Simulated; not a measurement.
**RbCl under strain**

All numbers below come from DFT PBE, scalar-relativistic, plane waves, PAW. Run with 420 eV cutoff, 6×6×6 k-mesh, Gaussian smearing of 0.02 eV, no spin polarisation.

The relaxed crystal:

```xyz
2
Lattice="3.9985 0.0000 0.0000 0.0000 3.9985 0.0000 0.0000 0.0000 3.9985" Properties=species:S:1:pos:R:3 pbc="T T T"
Rb    0.0000    0.0000    0.0000
Cl    1.9992    1.9992    1.9992
```

Deformation: biaxial strain in the a-b plane, with the length and tilt of c and the atoms relaxed, all within the symmetry that the strain leaves. Energies are extrapolated to zero smearing. Gaps are Kohn–Sham gaps over the whole zone.

```
strain (%)  ΔE (meV/atom) a (Å) b (Å) c (Å) gap (eV)
      -4.5           19.7  3.819  3.819  4.067      4.94
      -3.0            8.7  3.879  3.879  4.042      4.90
      -1.5            2.2  3.938  3.938  4.020      4.84
      +0.0            0.0  3.998  3.998  3.998      4.77
      +1.5            1.7  4.058  4.058  3.988      4.61
      +3.0            6.9  4.118  4.118  3.978      4.45
      +4.5           15.4  4.178  4.178  3.969      4.30
```

(1) What stiffness (1/V) d²E/dε² at zero strain does a cubic fit over all points give?

(2) How does the free axis c answer a small strain?

(3) How fast does the gap move with strain on either side?

## Answers

(1) A cubic fit gives (1/V) d²E/dε² = 87 GPa at zero strain (twice the biaxial modulus).

(2) Between the innermost points its strain is -0.27 times the applied one.

(3) -49 meV per percent on the compressed side and -105 meV per percent on the stretched side; it is indirect at -1.5 %, indirect at zero and indirect at +1.5 %.

This CsCl-type form isn't the usual stable structure of the compound.

Time and hardware: 14 of the runs behind this (inputs of 2 atoms) took 1 to 8.6 s of wall time each (median 5.5 s), on one thread (processor not recorded). Of these: PBE single point, 1 s; PBE cell relaxation (6 runs), 6.7 to 8.6 s each. The times give a sense of scale, and aren't a controlled comparison. The program was a development build.
